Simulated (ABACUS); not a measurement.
Write the native input for ABACUS 3.10.1 that does the following.

- Task: single point
- Functional: PBE
- Potentials or basis: PseudoDojo NC SR 0.4.1 PBE standard
- Cutoff: 1143 eV
- Density cutoff: 4572 eV
- Basis: plane waves
- k mesh: 8 × 8 × 8
- Occupations: fermi-dirac, width 0.05 eV
- Spin: no spin polarisation
- Radial cutoff of the potentials (pseudo_rcut): 10 bohr
- SCF threshold on the density: 1e-08
- Max SCF steps: 100
- Eigensolver: dav
- Mixing: broyden
- Mixing share: 0.7
- Symmetry key: 1
- Bands: 17

ScAs:

```
CELL_PARAMETERS angstrom
0.00000 2.73200 2.73200
2.73200 0.00000 2.73200
2.73200 2.73200 0.00000
ATOMIC_POSITIONS crystal
As 0.50000 0.50000 0.50000
Sc 0.00000 0.00000 0.00000
```

The input as run:

INPUT

```
INPUT_PARAMETERS
suffix              ScAs
calculation         scf
basis_type          pw
pseudo_dir          ./
symmetry            1
dft_functional      pbe
ecutwfc             84
pseudo_rcut         10
nspin               1
nbands              17
ks_solver           dav
smearing_method     fd
smearing_sigma      0.00367493
scf_thr             1e-08
scf_nmax            100
mixing_type         broyden
mixing_beta         0.7
cal_force           1
cal_stress          1
kpar                4
```

STRU

```
ATOMIC_SPECIES
As 74.9216 As.upf
Sc 44.9559 Sc.upf

LATTICE_CONSTANT
1.8897261246

LATTICE_VECTORS
0.0000000000 2.7320000000 2.7320000000
2.7320000000 0.0000000000 2.7320000000
2.7320000000 2.7320000000 0.0000000000

ATOMIC_POSITIONS
Direct

As
0.0
1
0.5000000000 0.5000000000 0.5000000000 1 1 1

Sc
0.0
1
0.0000000000 0.0000000000 0.0000000000 1 1 1
```

KPT

```
K_POINTS
0
Gamma
8 8 8 0 0 0
```

Potentials or basis: PseudoDojo NC SR 0.4.1 PBE standard, plane waves.

Run with:

```sh
$ OMP_NUM_THREADS=1 mpirun -np 4 abacus > log
```

It gave:

```yaml
Pressure: 1.0 GPa
Band_gap_on_the_k_mesh: none (metal or under the smearing width)
```

Wall time 12 s on 4 MPI ranks on Intel(R) Xeon(R) 6975P-C (Granite Rapids), with other jobs on the host, peak memory 0.36 GiB a rank.
